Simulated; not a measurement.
Runs of the program on TiSeS. The structure is trigonal, space group P3m1 (No. 156). The conventional cell has a = 3.488 Å, b = 3.488 Å, c = 6.182 Å, α = 90.00°, β = 90.00°, γ = 120.00°. Around Se (site symmetry 3m) lie 3 Ti at 2.57 Å. Ti (site symmetry 3m) has 3 S at 2.41 Å and 3 Se at 2.57 Å as nearest neighbours. Around S (site symmetry 3m) lie 3 Ti at 2.41 Å. The cell comes from a database or a generator and needn't be the stable form of this composition.

| level | U | hubbard projectors | double counting | gap on the mesh (eV) | pressure (GPa) | relaxed volume (Å³/atom) |
| --- | --- | --- | --- | --- | --- | --- |
| PBEsol | - | - | - | none | 0.0 | 19.71 |
| PBEsol+U | Ti d U = 3 eV | ortho-atomic (the default) | fll (the default) | none | 0.0 | (c) |
| PBEsol+U | Ti d U = 4 eV | ortho-atomic (the default) | fll (the default) | 0.33 | 0.0 | (b) |
| PBEsol+U | Ti d U = 8 eV | ortho-atomic (the default) | fll (the default) | 1.51 | 0.0 | 23.01 |
| PBEsol+U | Ti d U = 2 eV | ortho-atomic (the default) | fll (the default) | none | 0.0 | 20.40 |
| PBEsol+U | Ti d U = 5 eV | ortho-atomic (the default) | fll (the default) | 0.70 | 0.0 | 21.80 |
| PBEsol+U | Ti d U = 6 eV | ortho-atomic (the default) | fll (the default) | 1.12 | 0.0 | (a) |
| PBEsol+U | Ti d U = 1 eV | ortho-atomic (the default) | fll (the default) | none | 0.0 | 20.04 |

Alike in all rows: task relaxation of cell and atoms; potentials or basis built-in PAW; no spin polarisation; cell relaxed; k mesh 9 × 9 × 5; cutoff (eV) 420; smearing fermi-dirac 0.05 eV.

Problem. Fill in the values left out.

Solution. (a) 22.28; (b) 21.32; (c) 20.84.

Caveats: the plane-wave basis is chosen anew once the cell has moved, so the energies of steps on either side of that aren't comparable; this functional lacks dispersion, which binds the layers, so the pressure and a relaxed spacing across them are unreliable; the PAW data sets come from PBE, with cores solved anew for the run's functional, which leaves a small shift of forces and pressure; odd divisions of the mesh miss points on the zone boundary, where band edges often lie, so the gap on the mesh can be too wide (some runs); U without spin polarisation on a metal has little footing (some runs).

A k mesh can miss the band edges, and the runs leave out spin-orbit coupling on Se.

A gap of «none» marks a metal or a gap under the smearing width.

Wall-clock times with 3 atoms in the input: PBEsol cell relaxation, 27 s; PBEsol+U cell relaxation (7 runs), 26 to 37 s each. They ran on 2 threads of Arm Neoverse V2. Launch command: `dft run input.yaml --threads 2 --pin off --max-ram 5632MiB --backend cpu --events-out ev --progress --plain --runs-dir out`. The times give a sense of scale, and aren't a controlled comparison. The hosts were shared, and the program was a development build.
